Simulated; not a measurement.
Crystal: LuAs.

```xyz
2
Lattice="0.0000 2.8382 2.8382 2.8382 0.0000 2.8382 2.8382 2.8382 0.0000" Properties=species:S:1:pos:R:3 pbc="T T T"
Lu    2.8382    2.8382    2.8382
As    0.0000    0.0000    0.0000
```

The cell is a database's computed one.

Base run:

| Item | Value |
| --- | --- |
| Program | unnamed code |
| Functional | LDA |
| Potentials or basis | built-in PAW |
| Cutoff | 420 eV |
| Density cutoff | 1680 eV |
| k mesh | 8 × 8 × 8 |
| Occupations | fermi-dirac, width 0.05 eV |
| Spin | no spin polarisation |

Its results: band gap on the k mesh none (metal or under the smearing width); pressure -5.5 GPa.

Q: The run is repeated on the same cell with these changes: functional from LDA to BLYP. What comes out?

A: Band gap on the k mesh none (metal or under the smearing width); pressure 4.7 GPa.

BLYP binds less tightly than LDA, so the same cell stands under more pressure.

Caveats: the PAW data sets come from PBE, with cores solved anew for the run's functional, which leaves a small shift of forces and pressure; the potentials were made for another functional, which shifts forces and pressure (some runs).

Not every run made on this cell is shown here.

Wall time of the runs with 2 atoms in the input: BLYP band structure, 3 s on 2 threads of Arm Neoverse V1; LDA band structure, 6.7 s on 2 threads of Arm Neoverse N1. The times give a sense of scale, and aren't a controlled comparison. The hosts were shared, so the times are rough. The program was a development build.
